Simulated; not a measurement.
## ZrO2: the effect of functional

ZrO2:

```
Zr O
1.0
    -2.00760    2.00760    5.34589
     2.00760   -2.00760    5.34589
     2.00760    2.00760   -5.34589
Zr O
2 4
Direct
  0.75000 0.25000 0.50000
  0.00000 0.00000 0.00000
  0.54839 0.04839 0.50000
  0.95161 0.45161 0.50000
  0.20161 0.20161 0.00000
  0.79839 0.79839 0.00000
```

Measurements of this composition are mostly on another form, of space group No. 14.

Alike in all runs:

| Item | Value |
| --- | --- |
| Program | unnamed code |
| Task | band structure |
| Potentials or basis | all-electron LAPW, scalar-relativistic |
| Basis error allowed | 0.002 eV/atom |
| k mesh | 9 × 9 × 9 |
| Occupations | fermi-dirac, width 0.05 eV |
| Spin | no spin polarisation |

Problem. One run gave: gap on the mesh 3.87 eV; pressure -2.4 GPa; largest force 0.08 eV/Å. Which functional did it use?
A. r2SCAN
B. PBEsol
C. LDA

Solution. B.

| functional | cutoff | gap on the mesh (eV) | pressure (GPa) | largest force (eV/Å) |
| --- | --- | --- | --- | --- |
| PBEsol | 326 eV (chosen from the basis error) | 3.87 | -2.4 | 0.08 |
| LDA | 326 eV (chosen from the basis error) | 3.83 | -6.3 | 0.16 |
| r2SCAN | 327 eV (chosen from the basis error) | 4.49 | -0.2 | 0.03 |

Runs at the PBE level aren't shown here.

Wall-clock times with 6 atoms in the input: LDA band structure, 16 s; PBEsol band structure, 17 s; r2SCAN band structure, 17 s. They ran on 4 threads of Intel Xeon 6975P-C (Granite Rapids). The times give a sense of scale, and aren't a controlled comparison. The hosts were shared with other jobs. The program was a development build.
